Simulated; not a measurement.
# Sn: response to equal strain of all cell vectors

Aim: apply equal strain of all cell vectors to Sn from -3 to +3 %, where the shape is held and the atoms relax, and follow energy, stress and any gap.

Computed with an electronic-structure code (DFT PBE, scalar-relativistic, plane waves, PAW, unless a step's input says otherwise).

3 further runs of the same task are left out: 1 that didn't finish, 2 set aside as unsound or not needed.

## 1. The system as given

It takes space group Fd-3m (No. 227, cubic). The conventional cell has a = 6.658 Å, b = 6.658 Å, c = 6.658 Å, α = 90.00°, β = 90.00°, γ = 90.00°. Around Sn (site symmetry -43m) lie 4 Sn at 2.88 Å.

Coordinates:

```
Sn
1.0
     3.32911    3.32911    0.00000
    -3.32911    3.32911    0.00000
     0.00000    0.00000    6.65821
Sn
4
Direct
  0.00000 0.00000 0.50000
  0.00000 0.50000 0.25000
  0.50000 0.50000 0.00000
  0.50000 0.00000 0.75000
```

It goes back to an entry of the Materials Project.

## 2. The unstrained reference

File input.yaml:

```yaml
crystal:
  lattice:
    - [3.3291058914, 3.3291058914, 0.0]
    - [-3.3291058914, 3.3291058914, 0.0]
    - [0.0, 0.0, 6.6582117828]
  atoms:
    - { symbol: Sn, position: [0.0, 0.0, 0.5] }
    - { symbol: Sn, position: [0.0, 0.5, 0.25] }
    - { symbol: Sn, position: [0.5, 0.5, 0.0] }
    - { symbol: Sn, position: [0.5, 0.0, 0.75] }
basis:
  ecutwfc: 420
kpoints:
  mp_grid: { grid: [12, 12, 8] }
hamiltonian:
  xc: pbe
scf:
  occupations: { method: gaussian, width: 0.1 }
output:
  forces: true
  stress: true
  eigenvalues: true
```

Command:

```console
> dft run input.yaml --threads 1 --pin off --max-ram 2560MiB --backend cpu --events-out ev --progress --plain --runs-dir out
```

The log of the run, shortened:

```text
Warning: RAYON_NUM_THREADS=1 ignored (pool sized by the plan → 1); use --threads N
[...]
Pseudopotentials: kind: paw
Pseudopotential: Sn, paw, valence charge 14, recommended cutoff 420 eV (normal), Sn.paw
Functional definition: PBE
[...]
Crystal: 4 atoms, lattice volume = 147.585 Å³
Basis set: ecut = 420 eV, 2887 PW (Γ), exchange–correlation on 64×64×90 points (8 copies of the dense FFT grid, shifted against one another)
Bands: 34, of which v1, the nominal top of the filled ones, is band 28 counted from 1 (27 counted from 0)
Symmetry: 32 space group operations
Space group: Fd-3m (ITA 227), of the structure as read, at distance tolerance 5.3e-5 Å
k-points: 140 of 1152
[...]
SCF iter   1: F=—  HF=-24096.852605 eV  |F-HF|=—  |Δ(HF+E_count)|=         —  Δρ=8.33e-4  dr2=2.01e-3  ethr=1.77e-3  ⟨swp⟩=6.4  Hψ=20664  notcnv=0
[...]
SCF iter   7: F=-24096.850877 eV  HF=-24096.850877 eV  |F-HF|=2.58e-8  |Δ(HF+E_count)|=   4.39e-7  Δρ=7.38e-6  dr2=5.05e-8  ethr=1.24e-10  ⟨swp⟩=3.6  Hψ=16407  notcnv=0
[...]
SCF converged after 7 iterations
Free energy (F): -24096.850877 eV
[...]
E sigma→0 (E₀):  -24096.849949 eV
Entropy (-TS):   -0.001856 eV (-0.464 meV/atom)
Fermi energy:    6.879561 eV
[...]
--- Forces (eV/Å), atoms counted from 1 ---
  atom   1  Sn    -0.00000000    -0.00000000     0.00000000
  atom   2  Sn    -0.00000000    -0.00000000     0.00000000
  atom   3  Sn     0.00000000     0.00000000    -0.00000000
  atom   4  Sn     0.00000000    -0.00000000    -0.00000000
[...]
--- Stress (GPa, compression-positive) ---
       -0.060640      -0.000000       0.000000
       -0.000000      -0.060640       0.000000
        0.000000       0.000000      -0.066361
  P = ⅓ Tr σ = -0.0625 GPa (-0.625 kbar)
--- Band table (eV; the first three rows and the last of 140) ---
[...]
```

Run time: 32 s. Hardware: 1 thread of Arm Neoverse V2, shared host; peak memory 0.68 GiB.

This 4-atom setting of the relaxed crystal is the reference for all strained cells.

## 3. The cell strained by -1.0 %

Edit input.yaml of step 2 so:

```diff
@@ -2,5 +2,5 @@
   lattice:
-    - [3.3291058914, 3.3291058914, 0.0]
-    - [-3.3291058914, 3.3291058914, 0.0]
-    - [0.0, 0.0, 6.6582117828]
+    - [3.2958148325, 3.2958148325, 0.0]
+    - [-3.2958148325, 3.2958148325, 0.0]
+    - [0.0, 0.0, 6.591629665]
   atoms:
```

Command:

```console
> dft run input.yaml --threads 1 --pin off --max-ram 2560MiB --backend cpu --events-out ev --progress --plain --runs-dir out
```

The log of the run, shortened:

```text
Warning: RAYON_NUM_THREADS=1 ignored (pool sized by the plan → 1); use --threads N
[...]
[... 3 set-up lines as earlier in the session ...]
[...]
Crystal: 4 atoms, lattice volume = 143.202 Å³
Basis set: ecut = 420 eV, 2799 PW (Γ), exchange–correlation on 64×64×90 points (8 copies of the dense FFT grid, shifted against one another)
Bands: 34, of which v1, the nominal top of the filled ones, is band 28 counted from 1 (27 counted from 0)
[... 1 set-up line as earlier in the session ...]
Space group: Fd-3m (ITA 227), of the structure as read, at distance tolerance 5.2e-5 Å
k-points: 140 of 1152
[...]
SCF iter   1: F=—  HF=-24096.838655 eV  |F-HF|=—  |Δ(HF+E_count)|=         —  Δρ=7.54e-4  dr2=1.60e-3  ethr=1.77e-3  ⟨swp⟩=6.4  Hψ=21035  notcnv=0
[...]
SCF iter   6: F=-24096.837298 eV  HF=-24096.837298 eV  |F-HF|=3.38e-7  |Δ(HF+E_count)|=   2.21e-6  Δρ=7.56e-6  dr2=6.61e-8  ethr=1.79e-10  ⟨swp⟩=8.5  Hψ=26540  notcnv=0
[...]
SCF converged after 6 iterations
Free energy (F): -24096.837298 eV
[...]
E sigma→0 (E₀):  -24096.836568 eV
Entropy (-TS):   -0.001459 eV (-0.365 meV/atom)
Fermi energy:    7.256417 eV
[...]
--- Forces (eV/Å), atoms counted from 1 ---
  atom   1  Sn    -0.00000000     0.00000000     0.00000000
  atom   2  Sn    -0.00000000     0.00000000    -0.00000000
  atom   3  Sn    -0.00000000     0.00000000    -0.00000000
  atom   4  Sn    -0.00000000     0.00000000    -0.00000000
[...]
--- Stress (GPa, compression-positive) ---
        1.089254      -0.000000       0.000000
       -0.000000       1.089254       0.000000
        0.000000       0.000000       1.085693
  P = ⅓ Tr σ = 1.0881 GPa (10.881 kbar)
--- Band table (eV; the first three rows and the last of 140) ---
[...]
```

It took 26 s on 1 thread of Arm Neoverse V2, shared host; peak memory 0.67 GiB.

The cell is held at each strain. Atoms start from the nearest strain of the same sign that is done. Symmetry fixes all atoms here, so a single point is enough.

## 4. Strain +1.0 %

Edit input.yaml of step 3 so:

```diff
@@ -2,5 +2,5 @@
   lattice:
-    - [3.2958148325, 3.2958148325, 0.0]
-    - [-3.2958148325, 3.2958148325, 0.0]
-    - [0.0, 0.0, 6.591629665]
+    - [3.3623969503, 3.3623969503, 0.0]
+    - [-3.3623969503, 3.3623969503, 0.0]
+    - [0.0, 0.0, 6.7247939006]
   atoms:
@@ -22 +22,5 @@
   eigenvalues: true
+  write_density: true
+  write_potential: true
+  elf: true
+  volumetric_format: npy
```

Command:

```console
> dft run input.yaml --threads 1 --pin off --max-ram 2560MiB --backend cpu --events-out ev --progress --plain --runs-dir out
```

The log of the run, shortened:

```text
Warning: RAYON_NUM_THREADS=1 ignored (pool sized by the plan → 1); use --threads N
[...]
[... 3 set-up lines as earlier in the session ...]
[...]
Crystal: 4 atoms, lattice volume = 152.057 Å³
Basis set: ecut = 420 eV, 2983 PW (Γ), exchange–correlation on 64×64×90 points (8 copies of the dense FFT grid, shifted against one another)
Bands: 34, of which v1, the nominal top of the filled ones, is band 28 counted from 1 (27 counted from 0)
[... 2 set-up lines as earlier in the session ...]
k-points: 140 of 1152
[...]
SCF iter   1: F=—  HF=-24096.836835 eV  |F-HF|=—  |Δ(HF+E_count)|=         —  Δρ=8.85e-4  dr2=2.32e-3  ethr=1.77e-3  ⟨swp⟩=6.4  Hψ=20434  notcnv=0
[...]
SCF iter   8: F=-24096.834999 eV  HF=-24096.834999 eV  |F-HF|=1.28e-8  |Δ(HF+E_count)|=   2.65e-8  Δρ=3.57e-6  dr2=1.24e-8  ethr=1.79e-10  ⟨swp⟩=13.0  Hψ=33931  notcnv=0
[...]
SCF converged after 8 iterations
Free energy (F): -24096.834999 eV
[...]
E sigma→0 (E₀):  -24096.833874 eV
Entropy (-TS):   -0.002251 eV (-0.563 meV/atom)
Fermi energy:    6.520893 eV
[...]
--- Forces (eV/Å), atoms counted from 1 ---
  atom   1  Sn    -0.00000000     0.00000000    -0.00000000
  atom   2  Sn    -0.00000000     0.00000000    -0.00000000
  atom   3  Sn    -0.00000000     0.00000000    -0.00000000
  atom   4  Sn    -0.00000000     0.00000000    -0.00000000
[...]
--- Stress (GPa, compression-positive) ---
       -1.043503      -0.000000       0.000000
        0.000000      -1.043503       0.000000
        0.000000       0.000000      -1.051055
  P = ⅓ Tr σ = -1.0460 GPa (-10.460 kbar)
--- Band table (eV; the first three rows and the last of 140) ---
[...]
```

Wall time 41 s (1 thread of Arm Neoverse V2, shared host); peak memory 0.68 GiB.

The maps below are laid out on this run's own conventional cell (a, b, c = 6.725, 6.725, 6.725 Å).

Density in a lattice plane of the grid's cell (edges 6.72 and 6.72 Å, at 0.000 of the third edge), which holds Sn.

Ten even steps from '0' (0.01 e/Å³) to '9' (16.64 e/Å³):
```
000000000014541000000000
000000000001110000000000
000000000000000000000000
000000000000000000000000
000000000000000000000000
000000000000000000000000
000000000000000000000000
110000000000000000000001
541000000000000000000014
962000000000000000000026
541000000000000000000014
110000000000000000000001
000000000000000000000000
000000000000000000000000
000000000000000000000000
000000000000000000000000
000000000000000000000000
000000000001110000000000
000000000014541000000000
000000000026962000000000
```
Columns run along the first of these edges and rows up along the second, over one cell in 24 and 20 even steps from the bottom left corner. Atoms in the plane (fractional): Sn at (0.00, 0.50), Sn at (0.50, 0.00).

ELF in the same plane.

Ten even steps from ' ' (0.00) to '@' (0.50):
```
        ..--**%%##**--      --**##%%**--..      
      ..::==##@@%%****==--==****%%@@##==::..    
......::--++##@@@@%%##******##%%@@@@##++--::....
------==++++**%%@@@@@@%%##%%@@@@@@%%**++++==----
****######******######******######******######**
##%%@@@@@@%%**++++==----------==++++**%%@@@@@@%%
****##%%@@@@##++--::..........::--++##@@@@%%##**
--==****%%@@##==::..          ..::==##@@%%****==
    --**##%%**--..              ..--**%%##**--  
    ::++**%%**--..              ..--**%%**++::  
    --**##%%**--..              ..--**%%##**--  
--==****%%@@##==::..          ..::==##@@%%****==
****##%%@@@@##++--::..........::--++##@@@@%%##**
##%%@@@@@@%%**++++==----------==++++**%%@@@@@@%%
****######******######******######******######**
------==++++**%%@@@@@@%%##%%@@@@@@%%**++++==----
......::--++##@@@@%%##******##%%@@@@##++--::....
      ..::==##@@%%****==--==****%%@@##==::..    
        ..--**%%##**--      --**##%%**--..      
        ..--**%%**++::      ::++**%%**--..      
```
Columns run along the first of these edges and rows up along the second, over one cell in 24 and 20 even steps from the bottom left corner. Atoms in the plane (fractional): Sn at (0.00, 0.50), Sn at (0.50, 0.00).

Both are smooth fields of the valence electrons: close to the nuclei they are not physical.

Maxima of ELF outside the ion cores: 0.66 on the Sn–Sn line, 1.4 Å from Sn.

## 5. The cell strained by -2.0 %

Edit input.yaml of step 4 so:

```diff
@@ -2,5 +2,5 @@
   lattice:
-    - [3.3623969503, 3.3623969503, 0.0]
-    - [-3.3623969503, 3.3623969503, 0.0]
-    - [0.0, 0.0, 6.7247939006]
+    - [3.2625237736, 3.2625237736, 0.0]
+    - [-3.2625237736, 3.2625237736, 0.0]
+    - [0.0, 0.0, 6.5250475471]
   atoms:
@@ -22,5 +22 @@
   eigenvalues: true
-  write_density: true
-  write_potential: true
-  elf: true
-  volumetric_format: npy
```

Command:

```console
> dft run input.yaml --threads 1 --pin off --max-ram 2560MiB --backend cpu --events-out ev --progress --plain --runs-dir out
```

The log of the run, shortened:

```text
Warning: RAYON_NUM_THREADS=1 ignored (pool sized by the plan → 1); use --threads N
[...]
[... 3 set-up lines as earlier in the session ...]
[...]
Crystal: 4 atoms, lattice volume = 138.906 Å³
Basis set: ecut = 420 eV, 2725 PW (Γ), exchange–correlation on 64×64×90 points (8 copies of the dense FFT grid, shifted against one another)
Bands: 34, of which v1, the nominal top of the filled ones, is band 28 counted from 1 (27 counted from 0)
[... 2 set-up lines as earlier in the session ...]
k-points: 140 of 1152
[...]
SCF iter   1: F=—  HF=-24096.791515 eV  |F-HF|=—  |Δ(HF+E_count)|=         —  Δρ=6.66e-4  dr2=1.11e-3  ethr=1.77e-3  ⟨swp⟩=6.5  Hψ=21590  notcnv=0
[...]
SCF iter   7: F=-24096.790627 eV  HF=-24096.790627 eV  |F-HF|=8.45e-9  |Δ(HF+E_count)|=   1.50e-7  Δρ=2.91e-6  dr2=7.62e-9  ethr=1.79e-10  ⟨swp⟩=9.5  Hψ=22061  notcnv=0
[...]
SCF converged after 7 iterations
Free energy (F): -24096.790627 eV
[...]
E sigma→0 (E₀):  -24096.790067 eV
Entropy (-TS):   -0.001118 eV (-0.280 meV/atom)
Fermi energy:    7.652357 eV
[...]
--- Forces (eV/Å), atoms counted from 1 ---
  atom   1  Sn     0.00000000     0.00000000     0.00000000
  atom   2  Sn    -0.00000000     0.00000000    -0.00000000
  atom   3  Sn     0.00000000     0.00000000     0.00000000
  atom   4  Sn    -0.00000000     0.00000000     0.00000000
[...]
--- Stress (GPa, compression-positive) ---
        2.431787      -0.000000       0.000000
       -0.000000       2.431787       0.000000
        0.000000       0.000000       2.429420
  P = ⅓ Tr σ = 2.4310 GPa (24.310 kbar)
--- Band table (eV; the first three rows and the last of 140) ---
[...]
```

It took 27 s on 1 thread of Arm Neoverse V2, shared host; peak memory 0.66 GiB.

## 6. At +2.0 %

Edit input.yaml of step 5 so:

```diff
@@ -2,5 +2,5 @@
   lattice:
-    - [3.2625237736, 3.2625237736, 0.0]
-    - [-3.2625237736, 3.2625237736, 0.0]
-    - [0.0, 0.0, 6.5250475471]
+    - [3.3956880092, 3.3956880092, 0.0]
+    - [-3.3956880092, 3.3956880092, 0.0]
+    - [0.0, 0.0, 6.7913760184]
   atoms:
```

Command:

```console
> dft run input.yaml --threads 1 --pin off --max-ram 2560MiB --backend cpu --events-out ev --progress --plain --runs-dir out
```

The log of the run, shortened:

```text
Warning: RAYON_NUM_THREADS=1 ignored (pool sized by the plan → 1); use --threads N
[...]
[... 3 set-up lines as earlier in the session ...]
[...]
Crystal: 4 atoms, lattice volume = 156.619 Å³
Basis set: ecut = 420 eV, 2995 PW (Γ), exchange–correlation on 72×72×96 points (8 copies of the dense FFT grid, shifted against one another)
Bands: 34, of which v1, the nominal top of the filled ones, is band 28 counted from 1 (27 counted from 0)
[... 1 set-up line as earlier in the session ...]
Space group: Fd-3m (ITA 227), of the structure as read, at distance tolerance 5.4e-5 Å
k-points: 140 of 1152
[...]
SCF iter   1: F=—  HF=-24096.794969 eV  |F-HF|=—  |Δ(HF+E_count)|=         —  Δρ=9.26e-4  dr2=2.50e-3  ethr=1.77e-3  ⟨swp⟩=6.4  Hψ=19998  notcnv=0
[...]
SCF iter   8: F=-24096.792942 eV  HF=-24096.792942 eV  |F-HF|=1.39e-8  |Δ(HF+E_count)|=   5.82e-8  Δρ=3.69e-6  dr2=1.35e-8  ethr=1.79e-10  ⟨swp⟩=9.5  Hψ=20039  notcnv=0
[...]
SCF converged after 8 iterations
Free energy (F): -24096.792942 eV
[...]
E sigma→0 (E₀):  -24096.791643 eV
Entropy (-TS):   -0.002599 eV (-0.650 meV/atom)
Fermi energy:    6.179448 eV
[...]
--- Forces (eV/Å), atoms counted from 1 ---
  atom   1  Sn     0.00000000     0.00000000    -0.00000000
  atom   2  Sn    -0.00000000    -0.00000000    -0.00000000
  atom   3  Sn     0.00000000     0.00000000    -0.00000000
  atom   4  Sn    -0.00000000    -0.00000000    -0.00000000
[...]
--- Stress (GPa, compression-positive) ---
       -1.880777       0.000000       0.000000
        0.000000      -1.880777       0.000000
        0.000000       0.000000      -1.888825
  P = ⅓ Tr σ = -1.8835 GPa (-18.835 kbar)
--- Band table (eV; the first three rows and the last of 140) ---
[...]
```

It took 35 s on 1 thread of Arm Neoverse V2, shared host; peak memory 0.72 GiB.

## 7. At -3.0 %

Edit input.yaml of step 6 so:

```diff
@@ -2,5 +2,5 @@
   lattice:
-    - [3.3956880092, 3.3956880092, 0.0]
-    - [-3.3956880092, 3.3956880092, 0.0]
-    - [0.0, 0.0, 6.7913760184]
+    - [3.2292327147, 3.2292327147, 0.0]
+    - [-3.2292327147, 3.2292327147, 0.0]
+    - [0.0, 0.0, 6.4584654293]
   atoms:
```

Command:

```console
> dft run input.yaml --threads 1 --pin off --max-ram 2560MiB --backend cpu --events-out ev --progress --plain --runs-dir out
```

The log of the run, shortened:

```text
Warning: RAYON_NUM_THREADS=1 ignored (pool sized by the plan → 1); use --threads N
[...]
[... 3 set-up lines as earlier in the session ...]
[...]
Crystal: 4 atoms, lattice volume = 134.697 Å³
Basis set: ecut = 420 eV, 2661 PW (Γ), exchange–correlation on 64×64×90 points (8 copies of the dense FFT grid, shifted against one another)
Bands: 34, of which v1, the nominal top of the filled ones, is band 28 counted from 1 (27 counted from 0)
[... 1 set-up line as earlier in the session ...]
Space group: Fd-3m (ITA 227), of the structure as read, at distance tolerance 5.1e-5 Å
k-points: 140 of 1152
[...]
SCF iter   1: F=—  HF=-24096.707453 eV  |F-HF|=—  |Δ(HF+E_count)|=         —  Δρ=5.75e-4  dr2=6.49e-4  ethr=1.77e-3  ⟨swp⟩=6.6  Hψ=21867  notcnv=0
[...]
SCF iter   7: F=-24096.706834 eV  HF=-24096.706834 eV  |F-HF|=5.68e-9  |Δ(HF+E_count)|=   8.74e-8  Δρ=1.70e-6  dr2=3.25e-9  ethr=1.79e-10  ⟨swp⟩=9.3  Hψ=21680  notcnv=0
[...]
SCF converged after 7 iterations
Free energy (F): -24096.706834 eV
[...]
E sigma→0 (E₀):  -24096.706404 eV
Entropy (-TS):   -0.000859 eV (-0.215 meV/atom)
Fermi energy:    8.068235 eV
[...]
--- Forces (eV/Å), atoms counted from 1 ---
  atom   1  Sn     0.00000000     0.00000000    -0.00000000
  atom   2  Sn     0.00000000    -0.00000000    -0.00000000
  atom   3  Sn     0.00000000     0.00000000    -0.00000000
  atom   4  Sn     0.00000000    -0.00000000    -0.00000000
[...]
--- Stress (GPa, compression-positive) ---
        3.993163       0.000000       0.000000
        0.000000       3.993163       0.000000
        0.000000       0.000000       3.990346
  P = ⅓ Tr σ = 3.9922 GPa (39.922 kbar)
--- Band table (eV; the first three rows and the last of 140) ---
[...]
```

Run time: 30 s. Hardware: 1 thread of Arm Neoverse V2, shared host; peak memory 0.65 GiB.

## 8. Strain +3.0 %

Edit input.yaml of step 7 so:

```diff
@@ -2,5 +2,5 @@
   lattice:
-    - [3.2292327147, 3.2292327147, 0.0]
-    - [-3.2292327147, 3.2292327147, 0.0]
-    - [0.0, 0.0, 6.4584654293]
+    - [3.4289790681, 3.4289790681, 0.0]
+    - [-3.4289790681, 3.4289790681, 0.0]
+    - [0.0, 0.0, 6.8579581363]
   atoms:
```

Command:

```console
> dft run input.yaml --threads 1 --pin off --max-ram 2560MiB --backend cpu --events-out ev --progress --plain --runs-dir out
```

The log of the run, shortened:

```text
Warning: RAYON_NUM_THREADS=1 ignored (pool sized by the plan → 1); use --threads N
[...]
[... 3 set-up lines as earlier in the session ...]
[...]
Crystal: 4 atoms, lattice volume = 161.270 Å³
Basis set: ecut = 420 eV, 3179 PW (Γ), exchange–correlation on 72×72×96 points (8 copies of the dense FFT grid, shifted against one another)
Bands: 34, of which v1, the nominal top of the filled ones, is band 28 counted from 1 (27 counted from 0)
[... 2 set-up lines as earlier in the session ...]
k-points: 140 of 1152
[...]
SCF iter   1: F=—  HF=-24096.729486 eV  |F-HF|=—  |Δ(HF+E_count)|=         —  Δρ=9.42e-4  dr2=2.53e-3  ethr=1.77e-3  ⟨swp⟩=6.3  Hψ=19870  notcnv=0
[...]
SCF iter   8: F=-24096.727633 eV  HF=-24096.727633 eV  |F-HF|=9.71e-9  |Δ(HF+E_count)|=   4.98e-8  Δρ=3.12e-6  dr2=9.73e-9  ethr=1.79e-10  ⟨swp⟩=9.4  Hψ=19439  notcnv=0
[...]
SCF converged after 8 iterations
Free energy (F): -24096.727633 eV
[...]
E sigma→0 (E₀):  -24096.726189 eV
Entropy (-TS):   -0.002889 eV (-0.722 meV/atom)
Fermi energy:    5.854178 eV
[...]
--- Forces (eV/Å), atoms counted from 1 ---
  atom   1  Sn     0.00000000     0.00000000    -0.00000000
  atom   2  Sn     0.00000000     0.00000000     0.00000000
  atom   3  Sn     0.00000000     0.00000000     0.00000000
  atom   4  Sn     0.00000000     0.00000000    -0.00000000
[...]
--- Stress (GPa, compression-positive) ---
       -2.591206      -0.000000       0.000000
       -0.000000      -2.591206       0.000000
        0.000000       0.000000      -2.598111
  P = ⅓ Tr σ = -2.5935 GPa (-25.935 kbar)
--- Band table (eV; the first three rows and the last of 140) ---
[...]
```

Run time: 42 s. Hardware: 1 thread of Arm Neoverse V2, shared host; peak memory 0.72 GiB.

## 9. The series

```csv
strain (%),ΔE (meV/atom),a (Å),b (Å),c (Å),σxx,σyy,σzz
-3.0,35.9,4.567,4.567,6.458,3.99,3.99,3.99
-2.0,15.0,4.614,4.614,6.525,2.43,2.43,2.43
-1.0,3.3,4.661,4.661,6.592,1.09,1.09,1.09
+0.0,0.0,4.708,4.708,6.658,-0.06,-0.06,-0.07
+1.0,4.0,4.755,4.755,6.725,-1.04,-1.04,-1.05
+2.0,14.6,4.802,4.802,6.791,-1.88,-1.88,-1.89
+3.0,30.9,4.849,4.849,6.858,-2.59,-2.59,-2.60
```

ΔE is over the unstrained cell. Stress in GPa, positive in compression, on the Cartesian axes of the input. 

## 10. Summary of results

| quantity | value |
| --- | --- |
| largest energy cost | 35.9 meV/atom at -3.0 % |
| (1/V) d²E/dε² at zero strain, cubic fit | 323 GPa |

In words: From the curvature follows nine times the bulk modulus at fixed shape: 323 GPa. Compression by 3 % costs 35.9 meV/atom and stretching 30.9.
